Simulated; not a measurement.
# ZrO₂: moving Zr off its site

ZrO₂, Fm-3m, a = 5.070 Å (as given, not relaxed at this level: 6.8 GPa). This isn't the usual stable structure of the compound. The program: PBE, PAW, 420 eV, Γ-centred 8×8×8 mesh on 3 atoms, Gaussian smearing 0.05 eV; no spin polarisation.

```
CELL_PARAMETERS angstrom
0.00000 2.53500 2.53500
2.53500 0.00000 2.53500
2.53500 2.53500 0.00000
ATOMIC_POSITIONS crystal
Zr 0.00000 0.00000 0.00000
O 0.25000 0.25000 0.25000
O 0.75000 0.75000 0.75000
```

Atom 1 (Zr) moves by x along the unit vector (0.707, 0.707, 0.000), with its periodic images; all else is held. y is the free energy of the cell over the start, F the force along the path summed over the moved atoms. Symmetry makes y even in x.

```tsv
x (Å)	y (meV)	F (eV/Å)
-0.1000	28.51	0.59
-0.0500	6.90	0.28
0.0000	0.00	0.00
0.0125	?	?
0.0250	1.71	-0.14
0.0375	3.86	-0.21
0.0625	10.85	-0.35
0.0750	15.74	-0.43
0.0875	21.61	-0.51
```

Question: Fit y = c2 x² + c4 x⁴ to the energies of the other rows, give the force constant, and predict energy and force of the missing row.

Answer: Least squares on the rows shown. y = 2729.9 x² + 12109 x⁴. The force constant is 2 c2 = 5.46 eV/Å², for the cell as given, at 6.8 GPa (for all images moving together, not for a lone atom). The force −dy/dx at the missing row is -0.07 eV/Å (computed -0.07). At x = 0.0125 the fit asked for gives 0.43 meV. The run gave 0.43 meV, the same to the digits shown.

Run times: 9 of the runs behind this (PBE single point; inputs of 3 atoms) took 1.2 to 4.3 s of wall time each (median 3 s), on one thread of Arm Neoverse V2 or Intel Xeon at 2.7 GHz. Launch command: `dft run input.yaml --threads 1 --pin off --max-ram 2560MiB --backend cpu --events-out ev --progress --plain --runs-dir out`. The hosts were shared, and the program was a development build.
